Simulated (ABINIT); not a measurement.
Crystal: PIr2.

```
Ir P
1.0
     0.00000    2.76750    2.76750
     2.76750    0.00000    2.76750
     2.76750    2.76750    0.00000
Ir P
2 1
Direct
  0.75000 0.75000 0.75000
  0.25000 0.25000 0.25000
  0.00000 0.00000 0.00000
```

Base run:

| Quantity | Value |
| --- | --- |
| Program | ABINIT 10.8.3 (patched build) |
| Functional | PBEsol |
| Potentials or basis | JTH PAW PBE v2.0 |
| Cutoff | 544 eV |
| k mesh | 10 × 10 × 10 |
| Occupations | fermi-dirac, width 0.05 eV |
| Spin | no spin polarisation |

Its results: band gap on the k mesh none (metal or under the smearing width); pressure 0.3 GPa.

The run is repeated on the same cell with these changes: k mesh from 10 × 10 × 10 to 3 × 3 × 3. What comes out?

Band gap on the k mesh none (metal or under the smearing width); pressure 1.4 GPa.

Caveats: some runs use coarse meshes; the PAW data sets were made with another functional, which shifts forces and pressure a little.

Time and hardware: of two timed runs behind this (PBEsol single point; inputs of 3 atoms), the shorter took 16 s of wall time and the longer 64 s, on one thread of Arm Neoverse V1. Launch command: `abinit run.abi > log 2>&1`. The hosts were shared, so the times are rough.
